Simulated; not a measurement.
Write the native input for the program that does the following.

```yaml
Task: band structure
Functional: PBEsol
Potentials_or_basis: built-in PAW
Cutoff: "420 eV (not typed: the program's choice for these potentials)"
k_mesh: 8 × 8 × 4
Occupations: fermi-dirac, width 0.05 eV
Spin: collinear spin, ferromagnetic start
Starting_moments: "[7.0, 0.0, 0.0, 0.0, 0.0] μB"
Path: "[[\"G\", \"M\", \"K\", \"G\", \"A\", \"L\", \"H\", \"A\"], [\"L\", \"M\"], [\"K\", \"H\"]]"
Points_for_each_segment_of_the_path: 14
```

EuZn2P2:

```
Eu Zn P
1.0
     4.06419    0.00000    0.00000
    -2.03209    3.51969    0.00000
     0.00000    0.00000    6.91073
Eu Zn P
1 2 2
Direct
  0.00000 0.00000 0.00000
  0.33333 0.66667 0.63406
  0.66667 0.33333 0.36594
  0.33333 0.66667 0.27023
  0.66667 0.33333 0.72977
```

The cell is a database's computed one.

The input as run:

input.yaml

```yaml
crystal:
  lattice:
    - [4.0641881185, 0.0, 0.0]
    - [-2.0320940593, 3.5196901564, 0.0]
    - [0.0, 0.0, 6.91072704]
  atoms:
    - { symbol: Eu, position: [0.0, 0.0, 0.0], spin: 7.0 }
    - { symbol: Zn, position: [0.3333333333, 0.6666666667, 0.63405857] }
    - { symbol: Zn, position: [0.6666666667, 0.3333333333, 0.36594143] }
    - { symbol: P, position: [0.3333333333, 0.6666666667, 0.27023382] }
    - { symbol: P, position: [0.6666666667, 0.3333333333, 0.72976618] }
hamiltonian:
  xc: pbesol
  pseudopotentials: { kind: paw }
magnetization:
  spin_polarized: true
kpoints:
  mp_grid: { grid: [8, 8, 4] }
  band_path:
    path:
      - [[0.0, 0.0, 0.0], [0.5, 0.0, 0.0], [0.3333333333, 0.3333333333, 0.0], [0.0, 0.0, 0.0], [0.0, 0.0, 0.5], [0.5, 0.0, 0.5], [0.3333333333, 0.3333333333, 0.5], [0.0, 0.0, 0.5]]
      - [[0.5, 0.0, 0.5], [0.5, 0.0, 0.0]]
      - [[0.3333333333, 0.3333333333, 0.0], [0.3333333333, 0.3333333333, 0.5]]
    npoints: 14
scf:
  occupations: { method: fermi_dirac, width: 0.05 }
  n_extra_bands: 12
output:
  forces: true
  stress: true
  eigenvalues: true
  fatbands: true
```

Potentials or basis: built-in PAW.

Launch:

```sh
$ dft run input.yaml --threads 2 --pin off --max-ram 5632MiB --backend cpu --events-out ev --progress --plain --runs-dir out
```

It gave:

```yaml
Pressure: -3.2 GPa
Largest_force: 0.138 eV/Å
Band_gap_on_the_k_mesh: none (metal or under the smearing width)
Net_moment: 6.99 μB per cell
Absolute_moment: 7.12 μB per cell
Site_moments: Eu +6.72; Zn +0.00; P -0.02 μB
```

Caveat: spin-orbit coupling is left out, which moves the levels of the heavy elements; a cell with one magnetic atom can't hold antiferromagnetic order, which such compounds often take; without U or exact exchange the f levels are misplaced, which can close gaps and shift moments and volumes; the PAW data sets come from PBE, with cores solved anew for the run's functional, which leaves a small shift of forces and pressure.

Run time: 34 s on 2 threads of Arm Neoverse V2, on a shared host, peak memory 0.67 GiB.
